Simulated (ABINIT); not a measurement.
Wanted: the native input for an ABINIT 10.8.3 (patched build) run.

| Item | Value |
| --- | --- |
| Task | single point |
| Functional | LDA |
| Potentials or basis | JTH PAW LDA v2.0 |
| Cutoff | 680 eV |
| k mesh | 4 × 4 × 4 |
| Occupations | fermi-dirac, width 0.05 eV |
| Spin | collinear spin, ferromagnetic start |
| Starting moments | [3.0, 0.0] μB |
| Fine-grid cutoff | 1278.94 eV |

Crystal: NdN.

```
Nd N
1.0
     0.00000    2.56600    2.56600
     2.56600    0.00000    2.56600
     2.56600    2.56600    0.00000
Nd N
1 1
Direct
  0.50000 0.50000 0.50000
  0.00000 0.00000 0.00000
```

These files were run (other wordings do the same):

run.abi

```
pp_dirpath "./"
pseudos "Nd.LDA_PW-JTH.xml, N.LDA_PW-JTH.xml"

acell 3*1.0 Angstrom
rprim
     0.0000000000     2.5660000000     2.5660000000
     2.5660000000     0.0000000000     2.5660000000
     2.5660000000     2.5660000000     0.0000000000
ntypat 2
znucl 60 7
natom 2
typat 1 2
xred
     0.5000000000     0.5000000000     0.5000000000
     0.0000000000     0.0000000000     0.0000000000

ecut 25.0
pawecutdg 47.0

kptopt 1
ngkpt 4 4 4
nshiftk 1
shiftk 0.0 0.0 0.0

ixc 7

nband 18
occopt 3
tsmear 0.05 eV

nsppol 2
spinat
     0.0000000000     0.0000000000     3.0000000000
     0.0000000000     0.0000000000     0.0000000000

nstep 100
tolvrs 1.0e-9

iomode 3
prtwf 0
prtden 0
prteig 0
prtebands 0
```

Potentials or basis: JTH PAW LDA v2.0.

The run is started by

```bash
$ abinit run.abi > log 2>&1
```

Results of the run:

```yaml
Band_gap_on_the_k_mesh: none (metal or under the smearing width)
Net_moment: 2.93 μB per cell
Site_moments: Nd +2.96; N -0.13 μB
Valence_electrons_inside_the_program's_atomic_spheres: Nd 11.24; N 2.46
```

Caveat: the k mesh is coarse (spacing up to 0.53 Å⁻¹), so the values aren't converged; the magnetic or orbital state may not be the lowest; spin-orbit coupling is left out, which moves the levels of the heavy elements; without U or exact exchange the f levels are misplaced, which can close gaps and shift moments and volumes.

It took 18 s on 1 thread of Arm Neoverse V2, with other jobs on the host, peak memory 0.14 GiB.
